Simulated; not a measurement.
## Structures of BePd: which is lowest?

Plane-wave DFT with scalar-relativistic PAW potentials, cutoff 420 eV, Γ-centred meshes chosen by cell and gap, Gaussian smearing with energies taken to zero width. Every cell was relaxed (cell and atoms) in a run of its own, within the symmetry of its start. Functional: PBE.

Relaxed structures (starts from databases or built by putting these elements on another compound's sites):
A. Pm-3m, 2 atoms in the computed cell, a = 2.829 Å; sites (symmetry × multiplicity) Be m-3m × 1, Pd m-3m × 1; start: database
B. Cmcm, 4 atoms in the computed cell, a = 2.893 Å, b = 8.563 Å, c = 3.685 Å; sites (symmetry × multiplicity) Be m2m × 4, Pd m2m × 4; start: built
C. Fm-3m, 2 atoms in the computed cell, a = 4.625 Å; sites (symmetry × multiplicity) Be m-3m × 4, Pd m-3m × 4; start: built

Task: Rank them by energy. Could pressure change the order?

Result:
| structure | group | E − E(lowest) (meV/atom) | V (Å³/atom) | gap on mesh (eV) |
| --- | --- | --- | --- | --- |
| A | Pm-3m | 0.0 | 11.32 | 0.00 |
| B | Cmcm | 33 | 11.41 | 0.00 |
| C | Fm-3m | 361 | 12.37 | 0.00 |

A is lowest, 33 meV/atom under B. The lowest is also the densest of these, so pressure wouldn't bring one of the others in at first order. Other structures may lie lower than all of these, and vibrations aren't counted.

Time and hardware: 3 timed runs behind this (PBE cell relaxation; inputs of 2 to 4 atoms) took 8.6 s to 1.7 min of wall time each, on one thread of Arm Neoverse V1 or Intel Xeon 6975P-C (Granite Rapids). Launch command: `dft run input.yaml --threads 1 --pin off --max-ram 2560MiB --backend cpu --events-out ev --progress --plain --runs-dir out`. The hosts were shared, and the program was a development build.
